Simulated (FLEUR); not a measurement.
# CuO (P-1) in FLEUR: notebook

Runs on CuO. Level: PBEsol+U. Tasks: single point.

All numbers are computed with FLEUR MaX-R8.1 (later development tree); they aren't measurements. Logs are shortened: lines on timing, memory, paths and dates and some standing lists are left out, and cuts for length are marked.

**1. Starting point**

The typed cell holds 4 atoms: a = 2.880 Å, b = 2.880 Å, c = 5.176 Å, α = 89.81°, β = 89.81°, γ = 89.22°.

The cell comes from a database or a generator and needn't be the stable form of this composition.

**2. Single point, PBEsol+U**

inp.xml reads:

```xml
<?xml version="1.0" encoding="UTF-8" standalone="no"?>
<fleurInput fleurInputVersion="0.39">
   <comment>
      CuO                                                                                                 
   </comment>
   <calculationSetup>
      <cutoffs Kmax="5.16" Gmax="16.0" GmaxXC="16.0" numbands="0"/>
      <scfLoop itmax="100" minDistance="0.0002" maxIterBroyd="50" imix="Anderson" alpha="0.05" precondParam="0.0" spinf="2.0" sdNocoIR="T"/>
      <coreElectrons ctail="T" frcor="F" kcrel="0" coretail_lmax="0"/>
      <xcFunctional name="PBEs" relativisticCorrections="F"/>
      <magnetism jspins="1"/>
      <soc l_soc="F" theta="0.0" phi="0.0" spav="F"/>
      <expertModes spex="0" secvar="F"/>
      <geometryOptimization l_f="F" forcealpha="1.0" forcemix="BFGS" epsdisp="0.00001" epsforce="0.00001"/>
      <ldaU l_linMix="F" mixParam="0.05" spinf="1.0"/>
   </calculationSetup>
   <cell>
      <bzIntegration valenceElectrons="50.0" mode="hist" fermiSmearingEnergy="0.00183747">
         <kPointListSelection listName="default-1"/>
         <!-- k-points included here -->
         <xi:include xmlns:xi="http://www.w3.org/2001/XInclude" href="kpts.xml"> </xi:include>
      </bzIntegration>
      <!-- symmetry operations included here -->
      <xi:include xmlns:xi="http://www.w3.org/2001/XInclude" href="sym.xml"> </xi:include>
      <bulkLattice scale="1.0">
         <bravaisMatrix>
            <row-1>    5.4414681972927115     0.0000000000000000     0.0000000000000000</row-1>
            <row-2>    0.0738368115527736     5.4410496526248124     0.0000000000000000</row-2>
            <row-3>    0.0330614885510789     0.0325881395578954     9.7818634148972290</row-3>
         </bravaisMatrix>
      </bulkLattice>
   </cell>
   <atomSpecies>
      <species name="Copper (Cu)" element="Cu" atomicNumber="29">
         <mtSphere radius="1.9" gridPoints="635" logIncrement="0.019"/>
         <atomicCutoffs lmax="8" lnonsphr="8"/>
         <electronConfig flipSpins="F">
            <coreConfig>(1s1/2) (2s1/2) (2p1/2) (2p3/2)</coreConfig>
            <valenceConfig>(3s1/2) (3p1/2) (3p3/2) (4s1/2) (3d3/2) (3d5/2)</valenceConfig>
            <stateOccupation state="(4s1/2)" spinUp="0.500000" spinDown="0.500000"/>
         </electronConfig>
         <energyParameters s="4" p="4" d="3" f="4"/>
         <ldaU l="2" U="5" J="0.0" l_amf="F"/>
         <lo type="SCLO" l="0" n="3" eDeriv="0"/>
         <lo type="SCLO" l="1" n="3" eDeriv="0"/>
         <lo type="SCLO" l="1" n="3" eDeriv="1"/>
         <lo type="SCLO" l="3" n="4" eDeriv="2"/>
      </species>
      <species name="Oxygen (O)" element="O" atomicNumber="8">
         <mtSphere radius="1.45" gridPoints="487" logIncrement="0.022"/>
         <atomicCutoffs lmax="8" lnonsphr="8"/>
         <electronConfig flipSpins="F">
            <coreConfig>(1s1/2)</coreConfig>
            <valenceConfig>(2s1/2) (2p1/2) (2p3/2)</valenceConfig>
            <stateOccupation state="(2p1/2)" spinUp="0.666667" spinDown="0.666667"/>
            <stateOccupation state="(2p3/2)" spinUp="1.333333" spinDown="1.333333"/>
         </electronConfig>
         <energyParameters s="2" p="2" d="3" f="4"/>
         <lo type="SCLO" l="0" n="2" eDeriv="2"/>
         <lo type="SCLO" l="1" n="2" eDeriv="2"/>
         <lo type="SCLO" l="2" n="3" eDeriv="2"/>
      </species>
   </atomSpecies>
   <atomGroups>
      <atomGroup species="Copper (Cu)">
         <relPos label="                   1">.0000000000 1.000/2.000 .0000000000</relPos>
         <force calculate="T" relaxXYZ="TTT"/>
      </atomGroup>
      <atomGroup species="Copper (Cu)">
         <relPos label="                   2">1.000/2.000 .0000000000 1.000/2.000</relPos>
         <force calculate="T" relaxXYZ="TTT"/>
      </atomGroup>
      <atomGroup species="Oxygen (O)">
         <relPos label="                   3">-.0015760300 .0016717800 -.2501129000</relPos>
         <relPos label="                   4">.0015760300 -.0016717800 .2501129000</relPos>
         <force calculate="T" relaxXYZ="TTT"/>
      </atomGroup>
   </atomGroups>
   <output dos="F" band="F" slice="F">
      <checks vchk="F" cdinf="F"/>
      <bandDOS minEnergy="-.5*Htr" maxEnergy="0.5*Htr" sigma="0.015" storeEVData="T"/>
      <vacuumDOS vacdos="F" integ="F" star="F" nstars="0" locx1="0.0" locy1="0.0" locx2="0.0" locy2="0.0" nstm="0" tworkf="0.0"/>
      <unfoldingBand unfoldBand="F" supercellX="1" supercellY="1" supercellZ="1"/>
      <plotting iplot="0" polar="F">
         <plot TwoD="T" vec1="  1.0  0.0  0.0" vec2="  0.0  1.0  0.0" vec3="  0.0  0.0  1.0" zero="  0.0  0.0  0.0" file="plot"/>
      </plotting>
      <chargeDensitySlicing numkpt="0" minEigenval="0.0" maxEigenval="0.0" nnne="0" pallst="F"/>
      <specialOutput eonly="F"/>
      <moessbauerParams electricFieldGradient="T" isomerShift="T" coreHyperfine="T" valenceHyperfine="T"/>
      <magneticCircularDichroism mcd="F" energyLo="-10.0" energyUp="0.0"/>
   </output>
  <!-- We include the file relax.xml here to enable relaxations (see documentation) -->
  <xi:include xmlns:xi="http://www.w3.org/2001/XInclude" href="relax.xml"> <xi:fallback/> </xi:include>
</fleurInput>
```

crystal.txt reads:

```
CuO
&input cartesian=F /
2.8795009639  0.0000000000  0.0000000000
0.0390727580  2.8792794796  0.0000000000
0.0174953863  0.0172449008  5.1763391994
1.8897261246
1.0 1.0 1.0

4
29 0.0000000000  0.5000000000  0.0000000000
29 0.5000000000  0.0000000000  0.5000000000
8 0.9984239700  0.0016717800  0.7498871000
8 0.0015760300  0.9983282200  0.2501129000

&kpt div1=7 div2=7 div3=4 gamma=T /
```

Potentials or basis: all-electron, FLAPW.

Launch:

```
> inpgen -f crystal.txt -profile fastHighL
> # inp.xml edited to the form shown
> fleur_MPI
```

Standard output:

```text
Welcome to FLEUR        (www.flapw.de)
      MaX-Release 8.1          (www.max-centre.eu)

 ========== k-point set info ==========
 Selected k-point list: default-1
 k-point list type: mesh
 7 x 7 x 4
 Number of k points: 99

 ------------Calculation Setup---------------------------
 Number of MPI-tasks      :            1
 Number of PE/node        :            1
 Number of OMP-threads    :            1
 Most efficient MPI parallelization for:
           1           3           9          11          33          99
 Additional eigenvalue parallelization possible
 Number of basis functions:          804
 Approximate size of matrices (H+S) per k-point:         0.010 GB
 --------------------------------------------------------
 no density matrix found ... skipping LDA+U
 Reset of history
 Iteration:     1   Distance:      49.07065910 me/bohr^3
 Iteration:     2   Distance:      33.48686383 me/bohr^3
 Iteration:     3   Distance:      27.27641327 me/bohr^3
 Iteration:     4   Distance:      16.42079854 me/bohr^3
 Iteration:     5   Distance:      15.39165881 me/bohr^3
 Iteration:     6   Distance:      10.64125949 me/bohr^3
 Iteration:     7   Distance:       7.67924260 me/bohr^3
 Iteration:     8   Distance:       6.59762877 me/bohr^3
 Iteration:     9   Distance:       3.37914916 me/bohr^3
 Iteration:    10   Distance:       3.11833070 me/bohr^3
 Iteration:    11   Distance:       0.66865619 me/bohr^3
 Iteration:    12   Distance:       0.31563213 me/bohr^3
 Iteration:    13   Distance:       0.22158693 me/bohr^3
 Iteration:    14   Distance:       0.08574239 me/bohr^3
 Iteration:    15   Distance:       0.03925043 me/bohr^3
 Iteration:    16   Distance:       0.03498994 me/bohr^3
 Iteration:    17   Distance:       0.00314617 me/bohr^3
 Iteration:    18   Distance:       0.00411232 me/bohr^3
 Iteration:    19   Distance:       0.00009463 me/bohr^3

 ********************************************************************
 Run finished successfully
 Stop message:
   all done
 ********************************************************************
```

Run time: 8 min. Hardware: 1 thread of Arm Neoverse V1, shared host; peak memory 0.17 GiB.

Results:

```yaml
Free_energy: -94074.2440 eV
Band_gap_on_the_k_mesh: none (metal or under the smearing width)
Valence_electrons_inside_the_program's_atomic_spheres: Cu 17.14; O 4.61 (radii Cu 1.9, O 1.45 bohr)
```

Eigenvalues of the final occupation matrices:
```
       site  spin  trace               eigenvalues
atom type 1     1   8.77  1.46 1.77 1.84 1.84 1.86
atom type 2     1   8.77  1.46 1.77 1.84 1.84 1.86
```

Core levels (eV from the Fermi level):
```
atom                                                    levels
1 Cu  1s1/2 -8837.6, 2s1/2 -1058.1, 2p1/2 -926.8, 2p3/2 -906.4
2 Cu  1s1/2 -8837.6, 2s1/2 -1058.1, 2p1/2 -926.8, 2p3/2 -906.4
 3 O                                              1s1/2 -504.9
 4 O                                              1s1/2 -504.9
```

Caveat: the run has no spin polarisation; U without spin polarisation on a metal has little footing.

**3. Single point, PBEsol+U**

Edit inp.xml of step 2 so:

```diff
@@ -42,3 +42,3 @@
          <energyParameters s="4" p="4" d="3" f="4"/>
-         <ldaU l="2" U="5" J="0.0" l_amf="F"/>
+         <ldaU l="2" U="6" J="0.0" l_amf="F"/>
          <lo type="SCLO" l="0" n="3" eDeriv="0"/>
```

crystal.txt is that of step 2.

Potentials or basis: all-electron, FLAPW.

Launch:

```
> inpgen -f crystal.txt -profile fastHighL
> # inp.xml edited to the form shown
> fleur_MPI
```

Wall time 9.2 min (1 thread of Arm Neoverse V1, shared host); peak memory 0.18 GiB.

The run converged. Its results:

* Free energy: -94073.2256 eV
* Band gap on the k mesh: none (metal or under the smearing width)
* Valence electrons inside the program's atomic spheres: Cu 17.15; O 4.61 (radii Cu 1.9, O 1.45 bohr)

Levels at points of the mesh, in eV from the Fermi level:
```csv
k point,band 22,band 23,band 24,band 25,band 26,band 27,band 28,band 29
"(0.00, 0.00, 0.00)",-3.27,-2.92,-2.57,0.68,0.71,1.48,6.34,7.49
"(0.00, 0.00, 0.50)",-3.18,-2.03,-2.03,0.17,0.18,3.62,3.62,11.79
```

Eigenvalues of the final occupation matrices:
| site | spin | trace | eigenvalues |
| --- | --- | --- | --- |
| atom type 1 | 1 | 8.79 | 1.46 1.78 1.84 1.84 1.86 |
| atom type 2 | 1 | 8.79 | 1.46 1.78 1.84 1.84 1.87 |

Core levels (eV from the Fermi level):
```csv
atom,levels
1 Cu,"1s1/2 -8837.3, 2s1/2 -1057.8, 2p1/2 -926.5, 2p3/2 -906.1"
2 Cu,"1s1/2 -8837.3, 2s1/2 -1057.8, 2p1/2 -926.6, 2p3/2 -906.1"
3 O,1s1/2 -504.8
4 O,1s1/2 -504.8
```

Caveat: the run has no spin polarisation; U without spin polarisation on a metal has little footing.
